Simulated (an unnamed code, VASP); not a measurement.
**InAs: VASP beside the unnamed code**

Aim: how closely do two programs agree when they are given the same cell, functional and k mesh? The structure shown is the end of the unnamed-code relaxation below.

Main program and level: unnamed code; plane waves, with VASP 6.6.1 beside it; PBEsol.

## Step 1: The starting structure

The structure is trigonal, space group R3m (No. 160). The conventional cell has a = 4.434 Å, b = 4.434 Å, c = 10.357 Å, α = 90.00°, β = 90.00°, γ = 120.00°. Nearest to As lie 4 In at 2.64 to 2.68 Å. In has 4 As at 2.64 to 2.68 Å nearest. Farther neighbours are not listed.

## Step 2: unnamed code: relaxation, PBEsol

The unnamed code runs on its PAW soft_1 files.

This run makes the geometry at which the two programs are then compared.

input.yaml reads:

```yaml
crystal:
  lattice:
    - [-0.0853150188, 3.0496607096, 3.0496607096]
    - [3.0496607096, -0.0853150188, 3.0496607096]
    - [3.0496607096, 3.0496607096, -0.0853150188]
  atoms:
    - { symbol: As, position: [0.7482485584, 0.7482485584, 0.7482485584] }
    - { symbol: In, position: [0.0017514416, 0.0017514416, 0.0017514416] }
  conventional_axes: [[-1, 1, 0], [0, -1, 1], [1, 1, 1]]
kpoints:
  mp_grid: { grid: [12, 12, 12], shift: [0.5, 0.5, 0.5] }
hamiltonian:
  xc: pbesol
  pseudopotentials: { kind: paw, paw: { folder: soft_1 }, xc_functional: pbe }
scf:
  occupations: { method: gaussian, width: 0.015 }
output:
  forces: true
  stress: true
  eigenvalues: true
relax:
  adjacent_minimum: "off"
  f_tol: 0.001
  max_steps: 60
  cell: { stress_tol: 0.01, fix: [a, b, angles] }
```

Launch:

```
$ dft run input.yaml --threads 4 --pin off --max-ram 10240MiB --backend cpu --events-out ev --progress --plain --runs-dir out
```

Numbers of over 12 decimals in the logs are rounded to 6 here.

The log of the run:

```text
Engine: dft, aarch64-unknown-linux-gnu
Pseudopotentials: kind: paw
Pseudopotential: As, paw, valence charge 15, recommended cutoff 420 eV (normal), soft_1/As.paw
Pseudopotential: In, paw, valence charge 13, recommended cutoff 420 eV (normal), soft_1/In.paw
Functional definition: PBEsol
  exchange = pbesol_x
  correlation = pbesol_c
Crystal: 2 atoms, lattice volume = 59.106 Å³
Basis set: ecut = 420 eV, 1175 PW (Γ), exchange–correlation on 60×60×60 points (8 copies of the dense FFT grid, shifted against one another)
Bands: 18, of which v1, the nominal top of the filled ones, is band 14 counted from 1 (13 counted from 0)
Symmetry: 6 space group operations
Space group: R3m (ITA 160), of the structure as read, at distance tolerance 3.9e-5 Å
k-points: 182 of 1728 (time reversal used)
Non-local potential: As, projectors of the file, l = 0: 2, l = 1: 2, l = 2: 3, l = 3: 1
Non-local potential: In, projectors of the file, l = 0: 2, l = 1: 2, l = 2: 2, l = 3: 1
PAW form: soft (Blöchl's): semilocal exchange-correlation on the pseudo side does not see the compensation charge
PAW frozen core: As, regenerated for the run's functional, and the local potential with it (the file was generated under x = pbe(κ = 0.804, μ = 0.219515), c = pbe(β = 0.066725))
PAW frozen core: In, regenerated for the run's functional, and the local potential with it (the file was generated under x = pbe(κ = 0.804, μ = 0.219515), c = pbe(β = 0.066725))
PAW one-centre angular grid: As, 590 points (default); XC on 64 Gauss nodes
PAW one-centre angular grid: In, 590 points (default); XC on 64 Gauss nodes
Initial density: superposition of atomic densities (chi_scale 0.1, normalization cell, long waves kept (reshape's long-wave potential 0.00 eV rms))
Initial wavefunctions: pseudopotential atomic-orbital guess
Functional: x = pbesol(κ = 0.804, μ = 0.123457), c = pbesol(β = 0.046)
SCF iter   1: F=—  HF=-10338.946895 eV  |F-HF|=—  |Δ(HF+E_count)|=         —  Δρ=2.68e-2  dr2=3.39e-1  ethr=3.10e-3  ⟨swp⟩=6.0  Hψ=16375  notcnv=0
preconditioner: auto → none  [insulator: Δε(μ)=0.359 eV  Ē_g=14.397 eV  σ=0.015 eV  W_gap=1.00  n_scr=14 (ndim 8)  ℏωp=20.5 eV  f_vac=0.020  D(μ)=0.00/eV (n_scr^D=0)  ε∞_Penn≈3.0]
SCF iter   2: F=—  HF=-10338.874803 eV  |F-HF|=—  |Δ(HF+E_count)|=   7.21e-2  Δρ=1.21e-2  dr2=6.37e-2  ethr=1.21e-3  ⟨swp⟩=2.0  Hψ=5460  notcnv=0
SCF iter   3: F=—  HF=-10338.863014 eV  |F-HF|=—  |Δ(HF+E_count)|=   1.18e-2  Δρ=1.65e-3  dr2=3.59e-3  ethr=2.28e-4  ⟨swp⟩=2.0  Hψ=4762  notcnv=0
SCF iter   4: F=—  HF=-10338.861835 eV  |F-HF|=—  |Δ(HF+E_count)|=   1.18e-3  Δρ=5.53e-4  dr2=1.23e-4  ethr=1.28e-5  ⟨swp⟩=2.4  Hψ=6638  notcnv=0
SCF iter   5: F=—  HF=-10338.861823 eV  |F-HF|=—  |Δ(HF+E_count)|=   1.20e-5  Δρ=1.99e-4  dr2=9.25e-6  ethr=4.40e-7  ⟨swp⟩=2.0  Hψ=6439  notcnv=0
SCF iter   6: F=—  HF=-10338.861832 eV  |F-HF|=—  |Δ(HF+E_count)|=   8.72e-6  Δρ=3.33e-5  dr2=5.26e-7  ethr=3.30e-8  ⟨swp⟩=2.2  Hψ=4283  notcnv=0
SCF iter   7: F=-10338.861831 eV  HF=-10338.861831 eV  |F-HF|=4.33e-9  |Δ(HF+E_count)|=   6.10e-8  Δρ=7.05e-6  dr2=1.66e-8  ethr=3.57e-10  ⟨swp⟩=6.0  Hψ=15353  notcnv=0
SCF 1 converged in 7 iterations: F = -10338.861831 eV  dr2 = 1.66e-8
  greatest PAW one-centre occupation: 0.999 electrons in one spin orbital (limit 2), on the As atom at site 0 (counted from 0), in its partial waves of l = 2
relax step   1: F+E_penalty+E_count = -10338.86183148 eV  Δ(F+E_penalty+E_count) = +0.000e0 eV  max|allowed force component| = 3.681e-2 eV/Å  Δτ_max = 0.0000 Å  P = -2.310 GPa  Ω = 59.106 Å³  fix = [a, b, alpha, beta, gamma]  reactions: a -3.321, b -3.321 GPa  (7 SCF iters, dr2 threshold 1.00e-7 eV, accepted)
[...]
relax step   2: F+E_penalty+E_count = -10338.86244432 eV  Δ(F+E_penalty+E_count) = -6.128e-4 eV  max|allowed force component| = 3.025e-2 eV/Å  Δτ_max = 0.0137 Å  P = -1.997 GPa  Ω = 58.635 Å³  energy of the carried Pulay correction = +5.655e-5 eV  fix = [a, b, alpha, beta, gamma]  reactions: a -2.998, b -2.998 GPa  (5 SCF iters, dr2 threshold 2.00e-7 eV, accepted)
[...]
relax step   3: F+E_penalty+E_count = -10338.86270750 eV  Δ(F+E_penalty+E_count) = -2.632e-4 eV  max|allowed force component| = 1.982e-3 eV/Å  Δτ_max = 0.0052 Å  P = -2.084 GPa  Ω = 58.773 Å³  energy of the carried Pulay correction = +3.994e-5 eV  fix = [a, b, alpha, beta, gamma]  reactions: a -3.114, b -3.114 GPa  (4 SCF iters, dr2 threshold 5.72e-8 eV, accepted)
[...]
relax step   4: F+E_penalty+E_count = -10338.86270934 eV  Δ(F+E_penalty+E_count) = -1.847e-6 eV  max|allowed force component| = 9.669e-5 eV/Å  Δτ_max = 0.0002 Å  P = -2.078 GPa  Ω = 58.767 Å³  energy of the carried Pulay correction = +4.067e-5 eV  fix = [a, b, alpha, beta, gamma]  reactions: a -3.116, b -3.116 GPa  (4 SCF iters, dr2 threshold 1.34e-9 eV, accepted)
[...]
relax step   5: F+E_penalty+E_count = -10338.86266821 eV  Δ(F+E_penalty+E_count) = +4.113e-5 eV  max|allowed force component| = 9.630e-5 eV/Å  Δτ_max = 0.0000 Å  P = -2.078 GPa  Ω = 58.767 Å³  fix = [a, b, alpha, beta, gamma]  reactions: a -3.116, b -3.116 GPa  stress off target by 1.85e-3 GPa on what of the cell is left free  SCF on the basis re-selected at this cell (its energy is not comparable with the rows above)  (6 SCF iters)
basis re-selected at this cell: Δ(F+E_penalty+E_count) = +4.113e-5 eV, ΔP = -0.000 GPa vs the last step (what re-selecting the basis moved, of the pressure what is left beyond the Pulay correction that the steps carried, after the strain that the cell walked since its last selection, with what the two solves' SCF thresholds leave and, on support functions, any second-order correction that the steps lacked; it is no m [...]
SCF converged after 6 iterations
Free energy (F): -10338.862668 eV
Harris-Foulkes:  -10338.862668 eV  (|F-HF|=1.82e-12)
Internal energy: -10338.862668 eV  (E = F + TS)
E sigma→0 (E₀):  -10338.862668 eV
Fermi energy:    6.941513 eV
--- Per-component energies (eV) ---
  E_band       = -339.321718
  E_kinetic    = 315.323798
  E_local      = -3559.941343  (includes V_loc(G=0)·N_el)
  E_nonlocal   = -63.481834
  E_hartree    = 1761.001805
  E_xc         = -210.814959
  E_vxc        = -162.260611  (∫ρ·V_xc dr)
  E_paw        = -6109.409343  (= ΣΔE_a)
  E_vpaw       = -390.965480  (= ΣTr[D̂ρ^β])
  E_aug_tail   = 0.000147  (compensation charges beyond the density's cutoff)
  E_ewald      = -2472.743272
  E_core_change = 1.202334  (= ΣΔE_core)
  E_smearing   = -0.000000  (= −TS)
  E_closure    = -0.000000  (closes the sum)
  Σ components = -10338.862668   (vs F -10338.862668, Δ=0.00e0)
--- Forces (eV/Å), atoms counted from 1 ---
  atom   1  As     0.00009629     0.00009629     0.00009629
  atom   2  In    -0.00009631    -0.00009631    -0.00009631
  max |Σ_I F_I| component: 2.17e-8 eV/Å
--- Stress (GPa, compression-positive) ---
       -2.077884       1.038018       1.038018
        1.038018      -2.077884       1.038018
        1.038018       1.038018      -2.077884
  P = ⅓ Tr σ = -2.0779 GPa (-20.779 kbar)
--- Band table (eV; the first three rows and the last of 182) ---
  k-point 0: bands = [... 10 lower, -4.7368, 5.8849, 6.6463, 6.6463, 7.1068, 10.4911, 10.4911, 10.9028]
  k-point 1: bands = [... 10 lower, -4.6504, 5.0511, 6.5928, 6.6123, 7.5321, 10.5233, 10.5751, 11.1293]
  k-point 2: bands = [... 10 lower, -4.4480, 3.9425, 6.3875, 6.4476, 7.8787, 10.7183, 10.8546, 11.5793]
  k-point 181: bands = [... 10 lower, -3.2933, 1.3768, 5.1697, 5.6124, 7.6826, 10.9542, 11.3243, 13.4985]
--- Relaxed structure (4 steps of the walk, 4 accepted, 1 SCFs on fresh bases) ---
  F+E_penalty+E_count = -10338.86266821 eV   max|allowed force component| = 9.630e-5 eV/Å   (the final SCF, on the basis selected at the relaxed cell)
  cell:  # Å, volume = 58.7668 Å³
    - [-0.096822, 3.038153, 3.038153]
    - [3.038153, -0.096822, 3.038153]
    - [3.038153, 3.038153, -0.096822]
  atoms:
    - { symbol: As, position: [0.747441, 0.747441, 0.747441] }
    - { symbol: In, position: [0.00255895, 0.00255895, 0.00255895] }
```

Wall time 47 s (4 threads of Arm Neoverse N1, shared host); peak memory 0.54 GiB.

(Continued in part 2 of 5.)

[Lines on the potential files, build, host, timing and source positions are cut from VASP's logs without a mark.]

[Logs are printed without paths, hosts, clocks, repeated set-up lines and the standing remarks that a program may print on its own settings, such as how far it seeks lower states.]

[Hosts, paths, dates, database ids (printed as entryN), source tags and the programs' standing remarks are cut or masked in the printed files.]

[VASP runs that did not converge can be left out without a line of their own.]
